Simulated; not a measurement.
# CaMn2P2 (P-3m1): notebook

One crystal, CaMn2P2, is run at these levels: LDA, BLYP+D3(BJ); tasks: relaxation of cell and atoms.

Program: an electronic-structure code. These are calculated values, not measurements. Logs are shortened: lines on timing, memory, paths and dates and some standing lists are left out, and cuts for length are marked.

## Step 1: The crystal as given

It takes space group P-3m1 (No. 164, trigonal). Conventional cell: a = 3.795 Å, b = 3.795 Å, c = 6.782 Å, α = 90.00°, β = 90.00°, γ = 120.00°. Mn (site symmetry 3m) has 4 P at 2.27 to 2.30 Å as nearest neighbours. Around Ca (site symmetry -3m) lie 6 P at 2.91 Å. P (site symmetry 3m) has 4 Mn at 2.27 to 2.30 Å as nearest neighbours.

The cell is a database's computed one.

## Step 2: Relaxation of cell and atoms, LDA, collinear spin, ferromagnetic start

Input file input.yaml:

```yaml
crystal:
  lattice:
    - [3.7945547274, 0.0, 0.0]
    - [-1.8972773637, 3.28618079, 0.0]
    - [0.0, 0.0, 6.781744]
  atoms:
    - { symbol: Mn, position: [0.6666666667, 0.3333333333, 0.38335], spin: 4.0 }
    - { symbol: Mn, position: [0.3333333333, 0.6666666667, 0.61665], spin: 4.0 }
    - { symbol: Ca, position: [0.0, 0.0, 0.0] }
    - { symbol: P, position: [0.3333333333, 0.6666666667, 0.281995] }
    - { symbol: P, position: [0.6666666667, 0.3333333333, 0.718005] }
hamiltonian:
  xc: lda
  pseudopotentials: { kind: paw }
magnetization:
  spin_polarized: true
kpoints:
  mp_grid: { grid: [8, 8, 4] }
scf:
  occupations: { method: fermi_dirac, width: 0.05 }
output:
  forces: true
  stress: true
relax:
  f_tol: 0.01
  max_steps: 40
  cell: { stress_tol: 0.05 }
```

Potentials or basis: built-in PAW.

Started as:

```
$ dft run input.yaml --threads 2 --pin off --max-ram 5632MiB --backend cpu --events-out ev --progress --plain --runs-dir out
```

Standard output:

```text
Warning: RAYON_NUM_THREADS=2 ignored (pool sized by the plan → 2); use --threads N
Engine: dft, x86_64-unknown-linux-gnu
Pseudopotentials: kind: paw
Pseudopotential: Mn, paw, valence charge 15, recommended cutoff 420 eV (normal), Mn.paw
Pseudopotential: Ca, paw, valence charge 10, recommended cutoff 420 eV (normal), Ca.paw
Pseudopotential: P, paw, valence charge 5, recommended cutoff 420 eV (normal), P.paw
Functional definition: SPW92
  exchange = slater_x
  correlation = pw_c
Crystal: 5 atoms, lattice volume = 84.566 Å³
Basis set: ecut = 420 eV, 1643 PW (Γ)
Bands: 35, of which v1, the nominal top of the filled ones, is band 25 counted from 1 (24 counted from 0)
Symmetry: 12 space group operations
Space group: P-3m1 (ITA 164), of the structure as read, at distance tolerance 4.4e-5 Å
Magnetic group: BNS 164.85 (UNI 1315), of the structure as read, at distance tolerance 4.4e-5 Å
k-points: 35 of 256
Non-local potential: Mn, projectors of the file, l = 0: 3, l = 1: 2, l = 2: 3, l = 3: 1
Non-local potential: Ca, projectors of the file, l = 0: 3, l = 1: 2, l = 2: 2
Non-local potential: P, projectors of the file, l = 0: 2, l = 1: 2, l = 2: 2
PAW form: soft (Blöchl's): semilocal exchange-correlation on the pseudo side does not see the compensation charge
PAW frozen core: Mn, regenerated for the run's functional, and the local potential with it (the file was generated under x = pbe(κ = 0.804, μ = 0.2195149727645171), c = pbe(β = 0.06672455060314922))
PAW frozen core: Ca, regenerated for the run's functional, and the local potential with it (the file was generated under x = pbe(κ = 0.804, μ = 0.2195149727645171), c = pbe(β = 0.06672455060314922))
PAW frozen core: P, regenerated for the run's functional, and the local potential with it (the file was generated under x = pbe(κ = 0.804, μ = 0.2195149727645171), c = pbe(β = 0.06672455060314922))
PAW one-centre angular grid: Mn, 590 points (default); XC on 64 Gauss nodes
PAW one-centre angular grid: Ca, 110 points (default); XC on 64 Gauss nodes
PAW one-centre angular grid: P, 110 points (default); XC on 64 Gauss nodes
Initial density: superposition of atomic densities (chi_scale 0.1, normalization cell, long waves kept (reshape's long-wave potential 0.13 eV rms))
Starting moments: Σ|m| = 8 μB on 2 of 5 sites
Initial wavefunctions: pseudopotential atomic-orbital guess
Functional: x = slater, c = lda
SCF iter   1: F=—  HF=-10909.696515 eV  |F-HF|=—  |Δ(HF+E_count)|=         —  Δρ=6.13e-2 (↑6.13e-2 ↓2.53e-2)  dr2=1.02e1  dr2_m=8.42e-1  M=6.454 μB ∫|m|=6.925 μB  β_m=0.30  ethr=3.10e-3  ⟨swp⟩=9.9  Hψ=13233  notcnv=0
Mixer restart at iter 1: flushing history
preconditioner: auto → Kerker (q_TF=auto, 2.500 Å⁻¹)  [metal: Δε(μ)=0.014 eV  Ē_g=6.736 eV  σ=0.050 eV  W_gap=0.07  n_scr=22 (ndim 8)  ℏωp=20.6 eV  f_vac=0.000  D(μ)=5.82/eV (n_scr^D=66)]
spin=Collinear: Kerker preconditioning applied to the charge; magnetization (m = ρ↑ − ρ↓) channel mixes plain (no charge-response kernel on spin).
SCF iter   2: F=—  HF=-10908.198028 eV  |F-HF|=—  |Δ(HF+E_count)|=    1.50e0  Δρ=2.92e-2 (↑2.92e-2 ↓2.64e-2)  dr2=2.66e0  dr2_m=4.33e-1  M=6.275 μB ∫|m|=6.751 μB  β_m=0.43  ethr=3.10e-3  ⟨swp⟩=3.2  Hψ=4407  notcnv=0  defer=189
SCF iter   3: F=—  HF=-10908.947321 eV  |F-HF|=—  |Δ(HF+E_count)|=   7.49e-1  Δρ=3.03e-2 (↑2.20e-2 ↓3.03e-2)  dr2=4.31e-1  dr2_m=4.83e-1  M=5.599 μB ∫|m|=6.170 μB  β_m=0.71  ethr=3.10e-3  ⟨swp⟩=3.0  Hψ=3588  notcnv=0  defer=190
SCF iter   4: F=—  HF=-10910.030262 eV  |F-HF|=—  |Δ(HF+E_count)|=    1.08e0  Δρ=2.40e-2 (↑1.78e-2 ↓2.40e-2)  dr2=2.19e-1  dr2_m=3.21e-1  M=4.951 μB ∫|m|=5.551 μB  β_m=0.86  ethr=8.63e-4  ⟨swp⟩=2.8  Hψ=3750  notcnv=0  defer=189
SCF iter   5: F=—  HF=-10910.808507 eV  |F-HF|=—  |Δ(HF+E_count)|=         —  Δρ=4.75e-2 (↑4.75e-2 ↓3.09e-2)  dr2=2.23e-1  dr2_m=1.17e0  M=3.511 μB ∫|m|=3.981 μB  β_m=1.00  ethr=4.39e-4  ⟨swp⟩=3.2  Hψ=4464  notcnv=0  defer=191
Mixer restart at iter 5: flushing history
SCF iter   6: F=—  HF=-10910.703725 eV  |F-HF|=—  |Δ(HF+E_count)|=   1.05e-1  Δρ=2.42e-2 (↑2.42e-2 ↓1.30e-2)  dr2=1.01e0  dr2_m=2.62e-2  M=3.691 μB ∫|m|=4.123 μB  β_m=0.86  ethr=1.00e-4  ⟨swp⟩=4.0  Hψ=6159  notcnv=0  defer=185
SCF iter   7: F=—  HF=-10910.957278 eV  |F-HF|=—  |Δ(HF+E_count)|=   2.54e-1  Δρ=4.17e-2 (↑4.17e-2 ↓1.02e-2)  dr2=1.55e0  dr2_m=2.19e-1  M=3.228 μB ∫|m|=3.613 μB  β_m=0.60  ethr=1.00e-4  ⟨swp⟩=4.5  Hψ=6979  notcnv=0  defer=165
SCF iter   8: F=—  HF=-10910.645879 eV  |F-HF|=—  |Δ(HF+E_count)|=   3.11e-1  Δρ=1.87e-2 (↑1.87e-2 ↓4.02e-3)  dr2=2.74e-1  dr2_m=4.96e-2  M=3.359 μB ∫|m|=3.754 μB  β_m=0.80  ethr=1.00e-4  ⟨swp⟩=3.3  Hψ=5732  notcnv=0  defer=162
SCF iter   9: F=—  HF=-10910.577641 eV  |F-HF|=—  |Δ(HF+E_count)|=   6.82e-2  Δρ=4.04e-3 (↑4.04e-3 ↓1.40e-3)  dr2=1.82e-2  dr2_m=1.51e-3  M=3.428 μB ∫|m|=3.824 μB  β_m=0.90  ethr=1.00e-4  ⟨swp⟩=2.8  Hψ=4993  notcnv=0  defer=162
SCF iter  10: F=—  HF=-10910.575393 eV  |F-HF|=—  |Δ(HF+E_count)|=   2.25e-3  Δρ=8.14e-4 (↑8.14e-4 ↓2.16e-4)  dr2=6.79e-4  dr2_m=7.96e-5  M=3.448 μB ∫|m|=3.845 μB  β_m=0.95  ethr=3.64e-5  ⟨swp⟩=2.1  Hψ=3626  notcnv=0  defer=162
[... 109 lines left out ...]
SCF iter   1: F=—  HF=-10910.826742 eV  |F-HF|=—  |Δ(HF+E_count)|=         —  Δρ=8.87e-5 (↑6.75e-5 ↓8.87e-5)  dr2=1.75e-5  dr2_m=2.03e-7  M=2.256 μB ∫|m|=2.554 μB  β_m=0.65  ethr=2.91e-6  ⟨swp⟩=2.7  Hψ=18054  notcnv=0
preconditioner: auto → Kerker (q_TF=auto, 2.059 Å⁻¹)  [metal: Δε(μ)=0.012 eV  Ē_g=10.248 eV  σ=0.050 eV  W_gap=0.06  n_scr=10 (ndim 8)  ℏωp=23.9 eV  f_vac=0.000  D(μ)=3.53/eV (n_scr^D=36)]
spin=Collinear: Kerker preconditioning applied to the charge; magnetization (m = ρ↑ − ρ↓) channel mixes plain (no charge-response kernel on spin).
SCF iter   2: F=—  HF=-10910.826736 eV  |F-HF|=—  |Δ(HF+E_count)|=   5.65e-6  Δρ=5.76e-5 (↑5.76e-5 ↓2.65e-5)  dr2=1.06e-6  dr2_m=9.99e-7  M=2.255 μB ∫|m|=2.553 μB  β_m=0.49  ethr=3.49e-8  ⟨swp⟩=2.0  Hψ=3292  notcnv=0
SCF iter   3: F=—  HF=-10910.826739 eV  |F-HF|=—  |Δ(HF+E_count)|=   2.11e-6  Δρ=1.52e-5 (↑8.69e-6 ↓1.52e-5)  dr2=1.91e-7  dr2_m=3.72e-8  M=2.255 μB ∫|m|=2.553 μB  β_m=0.53  ethr=2.12e-9  ⟨swp⟩=2.0  Hψ=4295  notcnv=0
SCF iter   4: F=—  HF=-10910.826740 eV  |F-HF|=—  |Δ(HF+E_count)|=   1.45e-6  Δρ=1.14e-5 (↑1.14e-5 ↓8.35e-6)  dr2=3.93e-7  dr2_m=4.91e-9  M=2.255 μB ∫|m|=2.553 μB  β_m=0.71  ethr=3.82e-10  ⟨swp⟩=1.9  Hψ=2669  notcnv=0
SCF iter   5: F=—  HF=-10910.826741 eV  |F-HF|=—  |Δ(HF+E_count)|=   1.29e-6  Δρ=1.51e-5 (↑1.29e-5 ↓1.51e-5)  dr2=8.83e-7  dr2_m=2.53e-9  M=2.255 μB ∫|m|=2.553 μB  β_m=0.86  ethr=3.82e-10  ⟨swp⟩=2.0  Hψ=2988  notcnv=0
SCF iter   6: F=—  HF=-10910.826743 eV  |F-HF|=—  |Δ(HF+E_count)|=   1.46e-6  Δρ=3.22e-6 (↑3.22e-6 ↓2.41e-6)  dr2=1.22e-8  dr2_m=5.89e-10  M=2.256 μB ∫|m|=2.554 μB  β_m=0.77  ethr=3.82e-10  ⟨swp⟩=2.8  Hψ=4548  notcnv=0
SCF iter   7: F=—  HF=-10910.826743 eV  |F-HF|=—  |Δ(HF+E_count)|=   2.13e-8  Δρ=2.51e-6 (↑2.26e-6 ↓2.51e-6)  dr2=2.26e-8  dr2_m=4.39e-11  M=2.256 μB ∫|m|=2.554 μB  β_m=0.77  ethr=2.43e-11  ⟨swp⟩=2.0  Hψ=3427  notcnv=0
SCF iter   8: F=—  HF=-10910.826743 eV  |F-HF|=—  |Δ(HF+E_count)|=   3.54e-8  Δρ=5.73e-7 (↑3.77e-7 ↓5.73e-7)  dr2=9.05e-10  dr2_m=1.02e-11  M=2.256 μB ∫|m|=2.554 μB  β_m=0.88  ethr=2.43e-11  ⟨swp⟩=2.5  Hψ=4415  notcnv=0
SCF iter   9: F=—  HF=-10910.826743 eV  |F-HF|=—  |Δ(HF+E_count)|=   1.71e-9  Δρ=5.84e-8 (↑3.04e-8 ↓5.84e-8)  dr2=6.74e-12  dr2_m=3.22e-13  M=2.256 μB ∫|m|=2.554 μB  β_m=0.94  ethr=1.81e-12  ⟨swp⟩=2.1  Hψ=3811  notcnv=0
SCF iter  10: F=—  HF=-10910.826743 eV  |F-HF|=—  |Δ(HF+E_count)|=  1.27e-11  Δρ=4.30e-8 (↑2.62e-8 ↓4.30e-8)  dr2=4.91e-12  dr2_m=6.64e-14  M=2.256 μB ∫|m|=2.554 μB  β_m=0.97  ethr=1.00e-12  ⟨swp⟩=1.0  Hψ=2452  notcnv=0
SCF iter  11: F=-10910.826743 eV  HF=-10910.826743 eV  |F-HF|=1.82e-12  |Δ(HF+E_count)|=  3.64e-12  Δρ=2.97e-8 (↑2.25e-8 ↓2.97e-8)  dr2=3.05e-12  dr2_m=1.23e-14  M=2.256 μB ∫|m|=2.554 μB  ethr=1.00e-12  ⟨swp⟩=3.0  Hψ=7351  notcnv=0
SCF 8 converged in 11 iterations: F = -10910.826743 eV  dr2 = 3.05e-12
relax step   8: F+E_penalty+E_count = -10910.82674283 eV  Δ(F+E_penalty+E_count) = +1.245e-3 eV  max|allowed force component| = 4.583e-4 eV/Å  Δτ_max = 0.0000 Å  P = -0.018 GPa  Ω = 77.467 Å³  stress off target by 1.96e-2 GPa  SCF on the basis re-selected at this cell (its energy is not comparable with the rows above)  (11 SCF iters)
basis re-selected at this cell: Δ(F+E_penalty+E_count) = +1.245e-3 eV, ΔP = -0.020 GPa vs the last step (what re-selecting the basis moved, of the pressure what is left beyond the Pulay correction that the steps carried, after the strain that the cell walked since its last selection, with what the two solves' SCF thresholds leave and, on support functions, any second-order correction that the steps lacked; it is no measure of the basis error at this ecutwfc). The dense FFT grid was sized anew with the basis: this SCF ran on 25×25×45 points, the steps before it on 27×27×48, so part of this shift can come from that change (see relax.cell in the input reference). This SCF's stress stands 1.96e-2 GPa from its target on what of the cell is left free (relax.cell.stress_tol is 5.00e-2 GPa) and its largest allowed force component is 4.58e-4 eV/Å (relax.f_tol is 1.00e-2 eV/Å): within both
an SCF from antiferromagnetic starting moments (-4.00, 4.00, 0.00, 0.00, 0.00 Bohr magnetons, atom by atom) was not made, so that it is not known whether that order lies lower: the deck asks for what bars it, or types moments that do (magnetization.spin_polarized, in the input reference, names some of the keys), or the run goes by scf.lower_state_search: light, the default, which as a rule tries one only behind a close that has lost an order of both signs, or on which an open d or half-filled 4f shell of a PAW file has lost a moment that was set nearer to Hund's than to what is left; or, under a Hubbard U, one that names an f shell that the input leaves bare beside given moments, or a larger moment for a shell of low spin that is given one. standard, with a start from the atoms, tries one behind each close (in a relaxation, ahead of its steps or at their end). To set out from that order, type those moments (crystal.atoms[].spin; where shells were raised to Hund's moment, beside crystal.symmetry.detect: false) under scf.lower_state_search: light. The bands of the close that named these starting moments, or of the one ahead of a search that led to it (under cold or Methfessel-Paxton smearing those of the Gaussian ahead of it) read a cost of +63.86 meV for the turn to them, carried on from a small turn (+63.86 by the pairs of d shells alone)
SCF converged after 11 iterations
Magnetization: 2.2562 μB (26.1281 up, 23.8719 down)
Absolute magnetization: 2.5548 μB (∫|ρ↑−ρ↓|, with the PAW one-centre terms)
Spin contamination: 0.0499 ħ² per cell (⟨S²⟩ above its minimum at these occupations)
Per-site moments (μB) at R_I (Å): [(1.0697577584204925, 0.9030843954626339), (1.0697577584204925, 0.9030843954626343), (-0.010078836196764768, 1.1779923899480034), (-0.037855797179462886, 0.9030843954626343), (-0.037855797179463045, 0.9030843954626339)]
Free energy (F): -10910.826743 eV
Harris-Foulkes:  -10910.826743 eV  (|F-HF|=1.82e-12)
Internal energy: -10910.796217 eV  (E = F + TS)
E sigma→0 (E₀):  -10910.811480 eV
Entropy (-TS):   -0.030526 eV (-6.105 meV/atom)
Fermi energy:    11.932392 eV
--- Per-component energies (eV) ---
  E_band       = -592.404630
  E_kinetic    = 1051.597036
  E_local      = -6012.564265  (includes V_loc(G=0)·N_el)
  E_nonlocal   = 625.621785
  E_hartree    = 2507.990296
  E_xc         = -492.195763
  E_vxc        = -593.802487  (∫ρ·V_xc dr)
  E_paw        = -4380.516064  (= ΣΔE_a)
  E_vpaw       = -679.237112  (= ΣTr[D̂ρ^β])
  E_aug_tail   = -0.000019  (compensation charges beyond the density's cutoff)
  E_ewald      = -4212.014997
  E_core_change = 1.285775  (= ΣΔE_core)
  E_smearing   = -0.030526  (= −TS)
  E_closure    = -0.000000  (closes the sum)
  Σ components = -10910.826743   (vs F -10910.826743, Δ=0.00e0)
--- Forces (eV/Å), atoms counted from 1 ---
  atom   1  Mn    -0.00000000    -0.00000000    -0.00037412
  atom   2  Mn     0.00000000     0.00000000     0.00037412
  atom   3  Ca     0.00000000    -0.00000000     0.00000000
  atom   4  P     -0.00000000     0.00000000    -0.00045829
  atom   5  P      0.00000000    -0.00000000     0.00045829
  max |Σ_I F_I| component: 6.94e-18 eV/Å
--- Stress (GPa, compression-positive) ---
       -0.017879      -0.000000       0.000000
       -0.000000      -0.017879       0.000000
        0.000000       0.000000      -0.019569
  P = ⅓ Tr σ = -0.0184 GPa (-0.184 kbar)
--- Relaxed structure (7 steps of the walk, 7 accepted, 1 SCFs on fresh bases) ---
  F+E_penalty+E_count = -10910.82674283 eV   max|allowed force component| = 4.583e-4 eV/Å   (the final SCF, on the basis selected at the relaxed cell)
  cell:  # Å, volume = 77.4667 Å³
    - [3.686344976486843, -4.4394558028593943e-33, -2.8162162326638285e-17]
    - [-1.8431724882434215, 3.1924683967507557, 1.4081081163319136e-17]
    - [-5.033227588100993e-17, -2.578134470351053e-33, 6.582524694467163]
  atoms:
    - { symbol: Mn, position: [0.6666666666666666, 0.3333333333333333, 0.37814457169137944] }
    - { symbol: Mn, position: [0.3333333333333333, 0.6666666666666666, 0.6218554283086207] }
    - { symbol: Ca, position: [-5.228555969889475e-35, -3.16473650667912e-34, 1.0231724913100862e-19] }
    - { symbol: P, position: [0.3333333333333333, 0.6666666666666666, 0.2892633597984913] }
    - { symbol: P, position: [0.6666666666666666, 0.3333333333333333, 0.7107366402015086] }
```

Wall time 1.7 min (2 threads of Intel Xeon at 2.50GHz (Skylake/Cascade Lake), shared host); peak memory 0.51 GiB.

Results:

```
Free energy                            : -10910.8267 eV
Relaxed volume                         : 15.49 Å³/atom
Relaxed cell                           : a = 3.686 Å, b = 3.686 Å, c = 6.583 Å, α = 90.00°, β = 90.00°, γ = 120.00°
Space group after relaxing (to 0.05 Å) : P-3m1 (No. 164)
Energy gained by relaxing              : 50.3 meV/atom
Ionic steps                            : 8
Pressure after relaxing                : 0.0 GPa
Net moment                             : 2.26 μB per cell
Absolute moment                        : 2.55 μB per cell
Site moments                           : Mn +1.07; Ca -0.01; P -0.04 μB
```

Step by step:
| step | energy change (eV) | largest force (eV/Å) | volume (Å³) |
| --- | --- | --- | --- |
| 1 | 0.0000 | 0.6168 | 84.57 |
| 2 | -0.1763 | 0.7185 | 77.91 |
| 3 | -0.2314 | 0.2529 | 77.49 |
| 4 | -0.2448 | 0.1877 | 77.43 |
| 5 | -0.2525 | 0.0310 | 77.41 |
| 6 | -0.2527 | 0.0069 | 77.48 |
| 7 | -0.2527 | 0.0002 | 77.47 |
| 8 | -0.2514 | 0.0005 | 77.47 |

Final structure:
```xyz
5
Lattice="3.6863 0.0000 0.0000 -1.8432 3.1925 0.0000 0.0000 0.0000 6.5825" Properties=species:S:1:pos:R:3 pbc="T T T"
Mn    1.8432    1.0642    2.4891
Mn    0.0000    2.1283    4.0934
Ca    0.0000    0.0000    0.0000
P     0.0000    2.1283    1.9041
P     1.8432    1.0642    4.6784
```

Caveat: the plane-wave basis is chosen anew once the cell has moved, so the energies of steps on either side of that aren't comparable; only a ferromagnetic start was run, and an antiferromagnetic order may lie lower in energy; the PAW data sets come from PBE, with cores solved anew for the run's functional, which leaves a small shift of forces and pressure.

[end of part 1 of 2]
